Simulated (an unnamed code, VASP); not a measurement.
Two plane-wave programs on TlBr

The input INCAR:

```
SYSTEM = TlBr
ALGO = Normal
EDIFF = 1E-6
EDIFFG = -0.005
ENCUT = 600
GGA = PE
IBRION = 2
ISIF = 3
ISMEAR = 0
IVDW = 12
LASPH = .True.
LCHARG = .False.
LREAL = .False.
LWAVE = .False.
NELM = 100
NSW = 100
PREC = Accurate
SIGMA = 0.02
```

KPOINTS

```
k-points
0
Gamma
  8 8 8
  0 0 0
```

The input POSCAR:

```
TlBr
1.0
    0.0000000000      3.3420417635      3.3420417635
    3.3420417635      0.0000000000      3.3420417635
    3.3420417635      3.3420417635      0.0000000000
Tl Br
1 1
Direct
    0.0000000000      0.0000000000      0.0000000000
    0.5000000000      0.5000000000      0.5000000000
```

Input for the unnamed code:

```yaml
crystal:
  lattice:
    - [0.0, 3.3420417635, 3.3420417635]
    - [3.3420417635, 0.0, 3.3420417635]
    - [3.3420417635, 3.3420417635, 0.0]
  atoms:
    - { symbol: Tl, position: [0.0, 0.0, 0.0] }
    - { symbol: Br, position: [0.5, 0.5, 0.5] }
basis:
  ecutwfc: 420
kpoints:
  mp_grid: { grid: [8, 8, 8] }
hamiltonian:
  xc: pbe
  dispersion: d3bj
scf:
  occupations: { method: gaussian, width: 0.02 }
output:
  forces: true
  stress: true
  eigenvalues: true
  write_density: true
  write_potential: true
  elf: true
  volumetric_format: npy
relax:
  adjacent_minimum: "off"
  f_tol: 0.005
  max_steps: 80
  cell: { stress_tol: 0.05 }
```

The cell comes from a database or a generator and needn't be the stable form of this composition.

Alike in both runs: task relaxation of cell and atoms; functional PBE; dispersion D3(BJ); k mesh 8 × 8 × 8; occupations gaussian, width 0.02 eV; no spin polarisation.

```csv
,VASP,unnamed code
version,VASP 6.6.1,unnamed code
potentials or method,"VASP PAW PBE potentials, release 64 (Tl_d, Br)","scalar-relativistic, plane waves, PAW"
plane-wave cutoff (eV),600,420
valence electrons in the cell,20,20
```

The unnamed code gave:

```
gap on the k mesh at the Fermi level, each at its own relaxed structure (eV) : 2.31
relaxed volume (Å³/atom)                                                     : 38.92
relaxed cell length with the largest relative difference (Å)                 : 4.792
energy change over the relaxation (meV/atom)                                 : -10
```

**Question.** Which values does VASP return?

**Answer.** gap on the k mesh at the Fermi level, each at its own relaxed structure (eV): 2.31; relaxed volume (Å³/atom): 38.90; relaxed cell length with the largest relative difference (Å): 4.792; energy change over the relaxation (meV/atom): -10.

The unnamed code warned: «dispersion_switch_in_reach».

Caveats: spin-orbit coupling is left out, which as a rule narrows the gap of such compounds by several tenths of an eV. A k mesh can miss the band edges. A hybrid or GW would open this gap; PBE tends to underestimate it.

Time and hardware:

- unnamed code: 28 s of wall time on 1 thread of an Intel Xeon Platinum 8488C (Sapphire Rapids), started by `dft run input.yaml --threads 1 --pin off --max-ram 2560MiB --backend cpu --events-out ev --progress --plain --runs-dir out`.

Each run was timed once on a shared host, so it is rough. The unnamed code's time covers its whole relaxation, of 5 steps. The unnamed code was a development build. These times show the scale of the cost.
